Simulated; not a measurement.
## How much do the gradients of LuPO₄ depend on the method?

Cell: an entry of the Crystallography Open Database (COD) (listed for 573 K), its atoms then relaxed with PBE in this cell.

Space group I4_1/amd:1 (No. 141); a = 6.7989, c = 5.9664 Å.

| site | Wyckoff | site symmetry | x | y | z |
| --- | --- | --- | --- | --- | --- |
| Lu | 4a | -4m2 | 0.0000 | 0.5000 | 0.2500 |
| P | 4b | -4m2 | 0.0000 | 0.0000 | 0.5000 |
| O | 16h | .m. | 0.0000 | 0.1775 | 0.3371 |

One atom of each set is listed; the run and its k-mesh use a cell of 12 atoms with edges of 5.66, 5.66, 5.66 Å.

First run. All values are calculated (DFT, PBE, plane waves and PAW, scalar-relativistic, 420 eV cutoff, Γ-centred 5×5×5 k-points, Fermi–Dirac smearing 0.02 eV), not measured.

```json
{"site": "Lu", "V_zz (10²¹ V/m²)": "-3.07", "η": "0.00"}
{"site": "P", "V_zz (10²¹ V/m²)": "-0.61", "η": "0.00"}
{"site": "O", "V_zz (10²¹ V/m²)": "9.24", "η": "0.21"}
```

Second run. The same atoms and settings, except that spin–orbit coupling is included (fully relativistic PAW files).

Question: Given the first result, estimate the second.

Answer: 

```csv
site,V_zz,η,change of V_zz
Lu,-3.17,0.00,-0.10
P,-0.61,0.00,0.00
O,9.25,0.22,+0.01
```

The largest change of V_zz is on Lu, from -3.07 to -3.17. In per cent, |V_zz| changes by +3 on Lu, -1 on P, 0 on O (all sites that start above 0.5).

Run times: of two timed runs behind this (inputs of 12 atoms), the shorter needed 50 s of wall time and the longer 2.5 min, on one thread of Arm Neoverse V2. Launch command: `dft run input.yaml --threads 1 --pin off --max-ram 2560MiB --backend cpu --events-out ev --progress --plain --runs-dir out`. The hosts were shared, so the times are rough. The program was a development build.
